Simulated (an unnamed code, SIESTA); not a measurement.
TiSeS: 3 runs at one level of theory

```
CELL_PARAMETERS angstrom
3.48827 0.00000 0.00000
-1.74413 3.02093 0.00000
0.00000 0.00000 6.18189
ATOMIC_POSITIONS crystal
Se 0.66667 0.33333 0.24321
Ti 0.33333 0.66667 0.98598
S 0.00000 0.00000 0.77081
```

The cell comes from a database or a generator and needn't be the stable form of this composition.

Alike in all runs: task band structure; functional PBEsol; k mesh 9 × 9 × 5; occupations fermi-dirac, width 0.05 eV; no spin polarisation; no spin-orbit coupling. Pressure is positive in compression and, in plane waves, holds the error of the finite cutoff, which the unnamed code's Pulay term estimates and takes out.

```json
{"program and potentials": "unnamed code, all-electron LAPW, scalar-relativistic", "plane-wave cutoff (eV)": "-", "notes": "-", "pressure (GPa)": "-2.75", "largest force (eV/Å)": "0.153"}
{"program and potentials": "unnamed code, PAW datasets made for the crystal", "plane-wave cutoff (eV)": "320", "notes": "-", "pressure (GPa)": "-2.76", "largest force (eV/Å)": "0.153"}
{"program and potentials": "SIESTA, files PseudoDojo sr-pbesol-0.4.1-standard, DZP (energy shift 0.003 Ry; two zetas on semicore shells)", "plane-wave cutoff (eV)": "-", "notes": "atomic basis", "pressure (GPa)": "-1.49", "largest force (eV/Å)": "0.451"}
```

Force on atom 2 (Ti), eV/Å:

```json
{"program and potentials": "unnamed code, all-electron LAPW, scalar-relativistic", "x": "0.000", "y": "0.000", "z": "-0.153"}
{"program and potentials": "unnamed code, PAW datasets made for the crystal", "x": "0.000", "y": "0.000", "z": "-0.153"}
{"program and potentials": "SIESTA, files PseudoDojo sr-pbesol-0.4.1-standard, DZP (energy shift 0.003 Ry; two zetas on semicore shells)", "x": "0.000", "y": "0.000", "z": "-0.392"}
```

The pressure spans -2.76 (unnamed code, PAW datasets made for the crystal) to -1.49 GPa (SIESTA, files PseudoDojo sr-pbesol-0.4.1-standard, DZP (energy shift 0.003 Ry; two zetas on semicore shells)), with all-electron results at -2.75. Rows in atomic bases carry the error of their basis and grid, which can be large.

The functional is the same throughout but for its coding, so the spread measures potentials, basis and numerics; runs on potential files found faulty are left out.

Wall time of the runs with 3 atoms in the input: PBEsol band structure in the unnamed code (2 runs), 38 to 55 s each on 2 threads of Arm Neoverse N1. The hosts were shared, and the unnamed code was a development build.
